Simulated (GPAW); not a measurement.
## MoP: relaxation of cell and atoms with RPBE+D3(BJ)

Crystal: MoP.

```
Mo P
1.0
     3.22300    0.00000    0.00000
    -1.61150    2.79120    0.00000
     0.00000    0.00000    3.19100
Mo P
1 1
Direct
  0.00000 0.00000 0.00000
  0.33333 0.66667 0.50000
```

```
Program             : GPAW 26.7.0
Task                : relaxation of cell and atoms
Functional          : RPBE
Dispersion          : D3(BJ)
Potentials or basis : the program's PAW data sets (release 1.2.1) made for this functional
Cutoff              : 600 eV
Basis               : pw
k mesh              : 10 × 10 × 8
Occupations         : fermi-dirac, width 0.05 eV
Spin                : no spin polarisation
Maxiter             : 150
Optimizer           : BFGS
Fmax                : 0.02 eV/Å
Max steps           : 60
Convergence         : density=1e-05 forces=0.0001
```

- Relaxed volume: 12.48 Å³/atom
- Relaxed cell: a = 3.035 Å, b = 3.035 Å, c = 3.129 Å, α = 90.00°, β = 90.00°, γ = 120.00°
- Space group after relaxing (to 0.05 Å): P-6m2 (No. 187)
- Energy gained by relaxing: 216.0 meV/atom
- Ionic steps: 8
- Pressure after relaxing: 0.0 GPa
- Band gap on the k mesh: none (metal or under the smearing width)
- Dispersion energy per atom: -3.552 eV

The path:
```tsv
step	energy change (eV)	largest force (eV/Å)	pressure (GPa)	volume (Å³)
1	0.0000	0.0000	-32.13	28.71
2	-0.2826	0.0000	-19.71	26.99
3	-0.4119	0.0000	4.38	24.75
4	-0.4212	0.0000	0.39	25.03
5	-0.4282	0.0000	-1.23	25.11
6	-0.4318	0.0000	-0.88	25.03
7	-0.4320	0.0000	-0.20	24.97
8	-0.4320	0.0000	-0.01	24.96
```

Final structure:
```
CELL_PARAMETERS angstrom
3.03453 0.00000 0.00000
-1.51727 2.62798 0.00000
0.00000 0.00000 3.12940
ATOMIC_POSITIONS crystal
Mo 0.00000 0.00000 0.00000
P 0.33333 0.66667 0.50000
```

Levels at points of the mesh, in eV from the Fermi level:
```csv
k point,band 8,band 9,band 10,band 11,band 12,band 13
"(0.00, 0.00, 0.00)",-3.53,-1.06,0.30,0.30,4.83,4.83
"(0.00, 0.00, 0.50)",-2.81,-2.02,-2.02,1.00,3.38,3.38
"(0.50, 0.50, 0.00)",-4.58,-0.98,-0.67,2.22,3.25,4.91
"(0.50, 0.50, 0.50)",-4.84,-1.17,1.89,1.96,4.18,6.16
```

Wall time 2.9 min on 1 thread of Arm Neoverse V1, with other jobs on the host, peak memory 0.27 GiB.

Caveat: the real-space grid changes only in steps as the cell moves; the volume moved by -13 % from the deposited cell, more than functionals usually miss; pairwise dispersion overbinds metals, which lowers pressure and volume.
